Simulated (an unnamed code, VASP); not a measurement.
KH3O2 in VASP and in the unnamed code

```
CELL_PARAMETERS angstrom
5.78099 0.00000 0.00000
0.00000 5.69184 0.00000
-2.66583 0.00000 7.41039
ATOMIC_POSITIONS crystal
K 0.69960 0.75509 0.42339
K 0.30040 0.25509 0.07661
K 0.30040 0.24491 0.57661
K 0.69960 0.74491 0.92339
H 0.98655 0.97546 0.24677
H 0.01345 0.47546 0.25323
H 0.01345 0.02454 0.75323
H 0.98655 0.52454 0.74677
H 0.22925 0.71063 0.15392
H 0.77075 0.21063 0.34608
H 0.77075 0.28937 0.84608
H 0.22925 0.78937 0.65392
H 0.22904 0.70309 0.45853
H 0.22904 0.79691 0.95853
H 0.77096 0.29691 0.54147
H 0.77096 0.20309 0.04147
O 0.65688 0.24386 0.91483
O 0.94450 0.14157 0.23740
O 0.94450 0.35843 0.73740
O 0.05550 0.85843 0.76260
O 0.34312 0.75614 0.08517
O 0.65688 0.25614 0.41483
O 0.34312 0.74386 0.58517
O 0.05550 0.64157 0.26260
```

Alike in both runs: task electric field gradients; functional r2SCAN; k mesh 4 × 4 × 3; occupations fermi-dirac, width 0.02 eV; no spin polarisation.

|  | VASP | unnamed code |
| --- | --- | --- |
| version | VASP 6.6.1 | unnamed code |
| potentials or method | VASP PAW PBE potentials, release 64 (K_sv, H, O) | plane-wave PAW, scalar-relativistic |
| plane-wave cutoff (eV) | 520 | 500 |
| valence electrons in the cell | 96 | 96 |

|  | VASP | unnamed code | unnamed code less VASP |
| --- | --- | --- | --- |
| gap on the k mesh at the Fermi level (eV) | 5.22 | 5.21 | -0.005 |
| pressure (GPa) | 0.0 | 0.0 | +0.02 |
| largest component of the traceless stress (GPa) | 0.01 | 0.12 | +0.110 |
| rms of the force components (eV/Å) | 0.011 | 0.063 | +0.0513 |
| Vzz of the field gradient on the site that differs most (V/Å²) | -99.8 | -102.7 | -2.86 |

Atom by atom the forces differ by 0.071 eV/Å (rms over components).

Caveats: the PAW data sets were made with another functional, which shifts forces and pressure a little (VASP); an odd mesh through Γ misses points on the zone boundary, where band edges often lie. r2SCAN opens gaps a little over a GGA but as a rule still falls short of measured ones.

Cost of the runs:

- unnamed code: 52 s of wall time on 1 thread of an Intel Xeon Platinum 8375C (Ice Lake), started by `dft run input.yaml --threads 1 --pin off --max-ram 2560MiB --backend cpu --events-out ev --progress --plain --runs-dir out`.

Each run was timed once on a shared host, so it is rough. A run may also have computed things that aren't shown. The unnamed code was a development build. These times show the scale of the cost.
